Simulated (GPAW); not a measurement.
Runs of GPAW 26.7.0 on SnSe2. Symmetry: P-3m1, No. 164, trigonal system. The conventional cell has a = 3.811 Å, b = 3.811 Å, c = 6.136 Å, α = 90.00°, β = 90.00°, γ = 120.00°. Around Sn (site symmetry -3m) lie 6 Se at 2.68 Å. Around Se (site symmetry 3m) lie 3 Sn at 2.68 Å. 

```tsv
task	level	potentials or basis	cell	k mesh	cutoff (eV)	smearing	response ecut	response k mesh	response bands	kernels	coarser k mesh	grid spacing	gap on the mesh (eV)	pressure (GPa)	relaxed volume (Å³/atom)	largest force (eV/Å)
dielectric tensor	LDA	the program's PAW data sets (release 1.2.1) made for this functional, pw	as given	7 × 7 × 4	450	fermi-dirac 0.001 eV	80 eV	16 × 16 × 9	43	["RPA", "LR0.3", "LR0.2"]	11 × 11 × 6	-	0.68	-	-	-
relaxation of cell and atoms	PBEsol	PAW data sets generated in the run's folder for this functional, pw	relaxed to 1 GPa	6 × 6 × 3	600	fermi-dirac 0.05 eV	-	-	-	-	-	-	0.55	1.0	-	-
band structure	PBE	GPAW PAW data sets (gpaw-data 1.2.1), lcao:dzp	as given	6 × 6 × 3	-	fermi-dirac 0.05 eV	-	-	-	-	-	0.16 Å	(a)	-	-	0.99
relaxation of cell and atoms	PBEint	PAW data sets generated in the run's folder for this functional, pw	relaxed	6 × 6 × 3	600	fermi-dirac 0.05 eV	-	-	-	-	-	-	0.72	0.0	28.59	0.01
relaxation of cell and atoms	BP86+D4	PAW data sets generated in the run's folder for this functional, pw	relaxed to -1 GPa	6 × 6 × 3	600	fermi-dirac 0.05 eV	-	-	-	-	-	-	0.44	-1.0	-	0.01
relaxation of cell and atoms	WC	PAW data sets generated in the run's folder for this functional, pw	relaxed	6 × 6 × 3	600	fermi-dirac 0.05 eV	-	-	-	-	-	-	0.62	0.0	26.17	0.02
single point	PBEsol	PAW data sets generated in the run's folder for this functional, pw	atoms moved at random, drawn with an rms of 0.05 Å	8 × 8 × 5	600	fermi-dirac 0.05 eV	-	-	-	-	-	-	0.69	1.7	-	0.59
band structure	PBE	PAW data sets generated in the run's folder for this functional, pw	as given	6 × 6 × 3	600	fermi-dirac 0.05 eV	-	-	-	-	-	-	(b)	5.4	-	0.73
```

Alike in all rows: no spin polarisation.

Fill in the values left out.

(a) 0.74; (b) 0.78.

Caveats: spin-orbit coupling is left out, which moves the levels of the heavy elements; an odd mesh through Γ misses points on the zone boundary, where band edges often lie (some runs); the real-space grid changes only in steps as the cell moves (some runs); this functional lacks dispersion, which binds the layers, so the pressure and a relaxed spacing across them are unreliable (some runs); the gap is small at this level, which inflates the dielectric constant (some runs); the long-wavelength limit can be off by a per cent or two (some runs); the real-space grid adds noise to forces (some runs).

A k mesh can miss the band edges, and the runs leave out spin-orbit coupling on Se, Sn.

Time and hardware: 8 timed runs behind this (inputs of 3 atoms) took 47 s to 7.5 min of wall time each (median 3.5 min), on one thread of various AMD EPYC, Arm Neoverse and Intel Xeon processors. Among them: PBE band structure (2 runs), 47 to 52 s each; PBEsol cell relaxation, 2.6 min; PBEint cell relaxation, 3 min; BP86+D4 cell relaxation, 4 min; WC cell relaxation, 4.2 min; PBEsol single point, 5.5 min. Each time covers all that its run computed. The hosts were shared with other jobs.
